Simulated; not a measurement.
# Calculated with an electronic-structure code: CeCo₃B₂, settings compared

Run with:

```bash
dft run input.yaml --threads 1 --pin off --max-ram 2560MiB --backend cpu --events-out ev --progress --plain --runs-dir out
```

input.yaml:

```yaml
crystal:
  lattice:
    - [5.13625357, 0.0, 0.0]
    - [-2.56812678, 4.44812143, 0.0]
    - [0.0, 0.0, 3.08317296]
  atoms:
    - { symbol: Co, position: [0.5, 0.0, 0.5] }
    - { symbol: Co, position: [0.5, 0.5, 0.5] }
    - { symbol: Co, position: [0.0, 0.5, 0.5] }
    - { symbol: B, position: [0.3333, 0.6667, 0.0] }
    - { symbol: B, position: [0.6666, 0.3333, 0.0] }
    - { symbol: Ce, position: [0.0, 0.0, 0.0] }
  symmetry: { tolerance: 0.0003 }
kpoints:
  mp_grid: { grid: [4, 4, 6], shift: [0, 0, 0] }
magnetization:
  spin_polarized: false
scf:
  occupations: { method: fermi_dirac }
hamiltonian:
  pseudopotentials: { kind: paw }
  xc: pbesol
  hubbard:
    projectors: all-electron-ortho-atomic
    sites:
      - { species: Ce, l: f, u_eff: 5.73 }
      - { species: Co, l: d, u_eff: 3.01 }
basis:
  ecutwfc: 420
output:
  forces: true
  stress: true
  eigenvalues: true
```

Origin of the cell: a database entry, scaled a little.

The smearing width isn't typed, so it takes its default of 0.1 eV.

Output of this run (shortened):

```
SCF iter   1: F=—  HF=-22068.665075 eV  Δρ=1.71e-1  dr2=2.00e1
SCF iter   2: F=—  HF=-22064.092278 eV  Δρ=1.24e-1  dr2=6.42e0  defer=1
SCF iter   3: F=—  HF=-22063.177782 eV  Δρ=1.45e-1  dr2=1.19e1  defer=4
SCF iter   4: F=—  HF=-22066.082953 eV  Δρ=6.83e-1  dr2=4.08e2  defer=1  recentre
SCF iter   5: F=—  HF=-22062.599071 eV  Δρ=5.38e-2  dr2=2.28e0  defer=1
[… 25 lines left out …]
SCF iter  31: F=—  HF=-22062.307929 eV  Δρ=4.86e-4  dr2=1.59e-4
SCF iter  32: F=—  HF=-22062.307976 eV  Δρ=4.82e-4  dr2=2.01e-4
SCF iter  33: F=—  HF=-22062.307980 eV  Δρ=1.97e-4  dr2=2.43e-5
SCF iter  34: F=—  HF=-22062.307986 eV  Δρ=4.11e-5  dr2=1.19e-6
SCF iter  35: F=-22062.307986 eV  HF=-22062.307986 eV  Δρ=5.97e-6  dr2=1.64e-8
SCF 2 converged in 2 iterations: F = -22062.307987 eV  dr2 = 3.39e-9
SCF converged after 37 iterations (35 of them on 42 bands)
Free energy (F): -22062.307987 eV
Harris-Foulkes:  -22062.307987 eV  (|F-HF|=2.64e-9)
Internal energy: -22062.177305 eV  (E = F + TS)
E sigma→0 (E₀):  -22062.242646 eV
Entropy (-TS):   -0.130682 eV (-21.780 meV/atom)
Fermi energy:    16.494858 eV
--- Per-component energies (eV) ---
  E_band       = -741.550602
  E_kinetic    = 1848.371359
  E_local      = -10774.373539  (includes V_loc(G=0)·N_el)
  E_nonlocal   = 1328.534150
  E_hartree    = 4629.016321
  E_xc         = -767.497734
  E_vxc        = -947.878603  (∫ρ·V_xc dr)
  E_hubbard    = 9.059457  (on-site DFT+U / exact-exchange correction)
  E_vhub       = -19.697076  (the Hubbard potential's part of the band-sum identity)
  E_paw        = -9982.614545  (= ΣΔE_a)
  E_vpaw       = -1434.543530  (= ΣTr[D̂ρ^β])
  E_aug_tail   = 0.000153  (compensation charges beyond the density's cutoff)
  E_ewald      = -8353.493901
  E_core_change = 0.820975  (= ΣΔE_core)
  E_smearing   = -0.130682  (= −TS)
  Σ components = -22062.307987   (vs F -22062.307987, Δ=0.00e0)
--- Forces (eV/Å), atoms counted from 1 ---
  atom   1  Co    -0.000000     0.000000     0.000000
  atom   2  Co    -0.000000    -0.000000     0.000000
  atom   3  Co     0.000000     0.000000     0.000000
  atom   4  B      0.000000    -0.000000     0.000000
  atom   5  B     -0.000000     0.000000     0.000000
  atom   6  Ce     0.000000     0.000000     0.000000
  max |Σ_I F_I| component: 0.0 eV/Å
--- Stress (GPa, compression-positive) ---
      -16.542485      -0.000000       0.000000
       -0.000000     -16.542485       0.000000
        0.000000       0.000000     -18.822505
  P = ⅓ Tr σ = -17.3025 GPa (-173.025 kbar)
Occupation matrices written to <dir>
```

The same input was run again with these changes:

1. `scf.occupations.method` fermi_dirac → tetrahedron_uncorrected; `hamiltonian.xc` pbesol → revpbe
2. `basis.ecutwfc` 420 → "400 eV"; `scf.occupations.method` fermi_dirac → gaussian; `scf.occupations.width` default → 0.05
3. `accuracy` default → high

| run | end | SCF iterations | P (GPa) | max force component (eV/Å) | moment (μB) | ΔE(σ→0) (meV/atom) |
| --- | --- | --- | --- | --- | --- | --- |
| base | converged | 37 | -17.30 | 0.000 | – | 0 |
| 1 | converged | 36 | -6.87 | 0.000 | – | – |
| 2 | converged | 29 | -18.01 | 0.000 | – | 1.69 |
| 3 | converged | 35 | -17.30 | 0.000 | – | 0.00 |

Energies are compared only where functional, datasets, charge and starting cell are the same.

Caveats of the base run: no spin polarisation, so a magnetic state may lie lower; no spin-orbit coupling, though heavy elements are present; the k mesh is coarse if the cell is a metal.

Run 1: forces of this functional can be a tenth off on datasets made under PBE.
Run 2: the cutoff lies below the datasets' advice.

Time of the base run: 8.6 s of wall time on 1 CPU thread(s) of a shared host, from the program's own first density.
